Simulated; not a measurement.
**GeS$_{2}$ (P4_2/nmc), an elastic constant from a strain scan**

These are results of an electronic-structure code, DFT PBEsol, scalar-relativistic, plane waves, PAW, not measurements. Settings: plane waves to 420 eV, k-mesh 8×8×4 (Γ-centred), Gaussian smearing 0.05 eV. No spin polarisation. Energies are free energies at this smearing, counted from the undisturbed cell; pressure is positive in compression.

The undisturbed cell (relaxed at this level; this form isn't the usual structure):

```xyz
6
Lattice="3.4706 0.0000 0.0000 0.0000 3.4706 0.0000 0.0000 0.0000 11.0701" Properties=species:S:1:pos:R:3 pbc="T T T"
Ge    0.0000    0.0000    5.5351
Ge    1.7353    1.7353    0.0000
S     0.0000    1.7353    9.6498
S     0.0000    1.7353    4.1147
S     1.7353    0.0000    6.9554
S     1.7353    0.0000    1.4203
```

The cell holds layers and no dispersion correction was added, so their binding is poorly described.

The cell is strained by ε times the Voigt pattern (0, 0, 0, 0, 0, 1) (xx, yy, zz, yz, xz, xy; engineering shear) with fractional coordinates fixed. The cell holds 6 atoms in V0 = 133.34 Å³. The stress column is τ = (1/V0) dE/dε, got from the stress tensor σ (compression positive) at each point as −det(1 + εP) σ : P(1 + εP)⁻¹, with P the pattern as a tensor.

| ε | ΔE (meV/atom) | τ (GPa) |
| --- | --- | --- |
| -0.0875 | 1.682 | -0.293 |
| -0.0750 | 1.218 | -0.244 |
| -0.0625 | 0.834 | -0.198 |
| -0.0500 | 0.529 | -0.155 |
| -0.0250 | 0.130 | -0.075 |
| 0.0000 | 0.000 | 0.000 |
| 0.0250 | 0.130 | 0.075 |
| 0.0500 | 0.529 | 0.155 |
| 0.0625 | 0.834 | 0.198 |
| 0.0750 | 1.218 | 0.244 |
| 0.0875 | 1.682 | 0.293 |
| 0.1000 | ? | ? |

Which combination of elastic constants does this scan measure, and how large is it?

For small ε, τ = τ0 + Kε with K = pᵀCp, which for this pattern is C66 in the Cartesian frame shown. The parabola through τ at ε = -0.0250, 0 and 0.0250 has slope K = 3.0 GPa at zero. The energies per cell, E = NΔE, of the same two points give K = 2[E(ε₊)/ε₊ − E(ε₋)/ε₋]/[(ε₊ − ε₋)V0] = 3.0 GPa, in agreement. These are clamped-ion values.

Predict the withheld row at ε = 0.1000 from the harmonic law, and compare.

ΔE = V0(τ0 ε + Kε²/2)/N = 2.094 meV/atom and τ = 0.30 GPa. The calculation gives 2.235 meV/atom and 0.35 GPa: the energy lies 7 % above the harmonic value.

Cost: 7 runs of about 1.5 core-minutes in all, on Arm Neoverse V2 (shared hosts).